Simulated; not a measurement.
GdPt₂Si₂

The computed numbers are results of PBE+U (U_eff = 6 eV on Gd 4f), scalar-relativistic (collinear spin) in a plane-wave PAW code at 420 eV, Γ-centred 6×6×2 mesh, 0.05 eV Gaussian smearing; PAW files: the program's generated set soft_2.

```
Gd Si Pt
1.0
     4.24703    0.00000    0.00000
     0.00000    4.24703    0.00000
     0.00000    0.00000    9.78916
Gd Si Pt
2 4 4
Cartesian
  0.0000 2.1235 7.3031
  2.1235 0.0000 2.4861
  0.0000 0.0000 4.8946
  2.1235 2.1235 4.8946
  0.0000 2.1235 1.2862
  2.1235 0.0000 8.5030
  0.0000 0.0000 0.0000
  2.1235 2.1235 0.0000
  0.0000 2.1235 3.6975
  2.1235 0.0000 6.0916
```

The chain of runs began from a cell as deposited in COD, expanded in volume.

Magnetic state: ferromagnetic, site spin moments Gd 7.12 μB.

The run above is the reference. The same cell was run again with other input settings; several of them aren't fit for production, so the rows show the settings' effect and aren't properties of the material.

```tsv
keys changed	outcome	ΔE (meV/atom)	P (GPa)	gap on the mesh (eV)	cell moment (μB)	largest force component (eV/Å)	SCF iterations	rough core-seconds	new warnings
none (reference)	converged	0.0	0.0	metal	14.62	0.002	–	–	–
hamiltonian.hubbard: {"sites": [{"species": "Gd", "l": "f", "u_eff": 6.0}]} → {"sites": [{"species": "Gd", "l": "f", "u_eff": 6.0}], "double_counting": "amf"}; scf.occupations.width: 0.05 → 0.01; hamiltonian.pseudopotentials: {"kind": "paw", "source": "jth"}	refused	–	–	–	–	–	0	0.1	–
crystal.symmetry: {"detect": false}; scf.occupations.width: 0.05 → null; scf.occupations.method: "gaussian" → "tetrahedron"; basis.xc_grid: 1	converged	-1.5	-0.1	metal	14.46	0.207	14	210	band table not solved further; tetrahedron derivatives may miss energy slope
scf.convergence.dr2_threshold: 0.0001; accuracy: "low"	converged	0.0	0.0	metal	14.62	0.002	11	100	force scf threshold loose; stress scf threshold loose
accuracy: "high"	converged	0.0	0.0	metal	14.62	0.002	16	110	–
```

These changes also left energy (to 0.1 meV/atom), pressure, gap, moment and forces as in the reference: basis.xc_grid: 3.

ΔE is the energy with the smearing extrapolated to zero. It is left out where the change alters the Hamiltonian or the spin treatment. The varied runs start from atomic densities (corrected by the program's trained start where that serves), with the default search for lower states unless a row changes it, while the reference went on from a saved state, so a magnet may end in another state whatever the setting.

Problem. What happens with these changes: scf.n_extra_bands: 4; hamiltonian.dispersion: "d3bj"?

Solution. outcome refused, SCF iterations 0, rough core-seconds 0.3. Message: inconsistent input (scf.n_extra_bands): n_bands = 66 cannot host the net starting moment |Σ_I m_I| = 14.0000 μB: with N_el = 124 the majority spin channel must hold (N_el + |M|)/2 = 69.0000 electrons at no more than one per band — at least 69 bands (66 bands cap the reachable moment at 2·n_bands − N_el = 8.0000 μB); …

Problem. What happens with these changes: scf.convergence.dr2_threshold: 1e-09; scf.occupations.width: 0.05 → null; scf.occupations.method: "gaussian" → "tetrahedron"; kpoints.mp_grid.grid: [6, 6, 2] → [4, 4, 1]?

Solution. outcome converged, ΔE (meV/atom) -24.3, P (GPa) -0.3, gap on the mesh (eV) metal, cell moment (μB) 14.35, largest force component (eV/Å) 0.473, SCF iterations 16, rough core-seconds 40, new warnings band table not solved further; tetrahedron derivatives may miss energy slope.

2 further runs (cut off, refused for memory, with changed atoms or starts, or in doubt) are left out.

Of the reference: For elements this heavy, spin–orbit coupling would shift levels and gaps; it isn't included here. The run wasn't fully tested for a lower electronic state. Site moments are of spin, integrated over atomic spheres.

Hardware used for the timed runs behind this: 4 threads of AMD EPYC 7R43 (Zen 3). The machines were shared, and the program was a development build.
